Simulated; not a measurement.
Crystal: Al2O3.

```xyz
10
Lattice="2.3988 1.3849 4.4627 -2.3988 1.3849 4.4627 0.0000 -2.7699 4.4627" Properties=species:S:1:pos:R:3 pbc="T T T"
Al    0.0000    0.0000    9.2806
Al    0.0000    0.0000    4.1075
Al    0.0000    0.0000    6.6941
Al    0.0000    0.0000    0.0000
O    -0.6910   -1.2973    5.4640
O    -1.4690   -0.0502    7.9241
O     0.7780   -1.2471    7.9241
O    -0.7780    1.2471    5.4640
O     1.4690    0.0502    5.4640
O     0.6910    1.2973    7.9241
```

Measurements of this composition are mostly on another form, of space group No. 167.

```yaml
Program: an electronic-structure code
Task: relaxation of cell and atoms
Functional: revPBE
Potentials_or_basis: built-in PAW
Cutoff: "420 eV (not typed: the program's choice for these potentials)"
k_mesh: 7 × 7 × 7
Occupations: fermi-dirac, width 0.05 eV
Spin: no spin polarisation
```

At the start: volume 8.90 Å³/atom.

Q: How do energy, volume and symmetry change on relaxing?

A: It ends after 11 steps and the volume is 9.38 Å³/atom (+5.4 %); space group R-3 (No. 148, to 0.05 Å).

Step by step:
| step | energy change (eV) | largest force (eV/Å) | volume (Å³) |
| --- | --- | --- | --- |
| 1 | 0.0000 | 0.3349 | 88.96 |
| 2 | -0.1000 | 0.1847 | 90.92 |
| 3 | -0.1394 | 0.0323 | 93.35 |
| 4 | -0.1390 | 0.0153 | 93.51 |
| 5 | -0.1390 | 0.0124 | 93.51 |
| 6 | -0.1391 | 0.0009 | 93.50 |
| 7 | -0.1677 | 0.0020 | 93.50 |
| 8 | -0.1670 | 0.0006 | 93.78 |
| 9 | -0.1683 | 0.0006 | 93.78 |
| 10 | -0.1682 | 0.0000 | 93.80 |
| 11 | -0.1682 | 0.0001 | 93.80 |

Final structure:
```
Al O
1.0
     2.43735    1.40720    4.55792
    -2.43735    1.40720    4.55792
     0.00000   -2.81441    4.55792
Al O
4 6
Direct
  0.69264 0.69264 0.69264
  0.30736 0.30736 0.30736
  0.50000 0.50000 0.50000
  0.00000 0.00000 0.00000
  0.10729 0.39651 0.72014
  0.27986 0.89271 0.60349
  0.60349 0.27986 0.89271
  0.39651 0.72014 0.10729
  0.72014 0.10729 0.39651
  0.89271 0.60349 0.27986
```

Caveat: the plane-wave basis is chosen anew once the cell has moved, so the energies of steps on either side of that aren't comparable; the pressure holds a Pulay correction of +0.7 GPa for the finite cutoff; the PAW data sets come from PBE, with cores solved anew for the run's functional, which leaves a small shift of forces and pressure.

Cost: a run of the revPBE cell relaxation behind this (10 atoms in its input) needed 33 s of wall time on 4 threads of Arm Neoverse V2, with a peak memory of 0.47 GiB. Command: `dft run input.yaml --threads 4 --pin off --max-ram 11264MiB --backend cpu --events-out ev --progress --plain --runs-dir out`. The host was shared, and the program was a development build.
